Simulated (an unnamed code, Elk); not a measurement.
## Do two all-electron codes agree on LuN?

```
Lu N
1.0
     0.00000    2.38300    2.38300
     2.38300    0.00000    2.38300
     2.38300    2.38300    0.00000
Lu N
1 1
Direct
  0.00000 0.00000 0.00000
  0.50000 0.50000 0.50000
```

Atom numbers follow the list: Lu1, N2.

The conventional cell has a = 4.766 Å, b = 4.766 Å, c = 4.766 Å, α = 90.00°, β = 90.00°, γ = 90.00°. Around Lu (atom 1) lie 6 N at 2.38 Å. Around N (atom 2) lie 6 Lu at 2.38 Å.

The cell is COD entry 9008670, as deposited and not checked against the literature; nothing was relaxed.

Spin–orbit coupling is left out, though it moves levels of the heavy atoms by tenths of an eV or more.

Levels of theory: DFT, PBE, all-electron LAPW, scalar-relativistic (unnamed code); DFT, PBE, all-electron APW+lo, Dirac cores, scalar-relativistic bands (Elk 11.2.3 with local patches).

For LAPW: a Γ-centred 9×9×9 k mesh, Fermi–Dirac smearing of 0.03 eV, basis error target 0.25 meV/atom, no spin polarisation. Elk uses a Γ-centred 10×10×10 k mesh, Fermi–Dirac smearing of 0.0272 eV, R·Kmax = 8 on the mean sphere radius, lmax = 10.

Levels are in eV from the Fermi level of each run, named by the unnamed code's filling and matched by band index.

```tsv
quantity	unnamed code	Elk	difference
third level below zero at X (0.500, 0.000, 0.500)	-0.628	-0.619	+0.009
highest filled level at X (0.500, 0.000, 0.500)	-0.056	-0.044	+0.012
lowest empty level at X (0.500, 0.000, 0.500)	7.460	7.537	+0.077
third level below zero at L (0.500, 0.500, 0.500)	-3.247	-3.235	+0.012
highest filled level at L (0.500, 0.500, 0.500)	-2.726	-2.717	+0.009
lowest empty level at L (0.500, 0.500, 0.500)	5.961	5.990	+0.029
third empty level at L (0.500, 0.500, 0.500)	6.892	6.940	+0.048
third level below zero at U (0.625, 0.250, 0.625)	-2.698	-2.689	+0.009
highest filled level at U (0.625, 0.250, 0.625)	-1.602	-1.593	+0.009
lowest empty level at U (0.625, 0.250, 0.625)	2.473	2.488	+0.015
third empty level at U (0.625, 0.250, 0.625)	7.727	7.788	+0.061
```

**Question.** How closely do the listed levels (all under 8 eV) agree, and where least?

**Answer.** On average within 26 meV; the largest difference is 77 meV, for the lowest empty level at X (0.500, 0.000, 0.500). Mesh, smearing or basis can differ between the runs, so the differences give a measure of numerical error and don't rank the programs.

Wall time with 2 atoms in the input: unnamed code, 16 s, on one thread (processor not recorded). Time covers all that its run computed. The unnamed code was a development build.
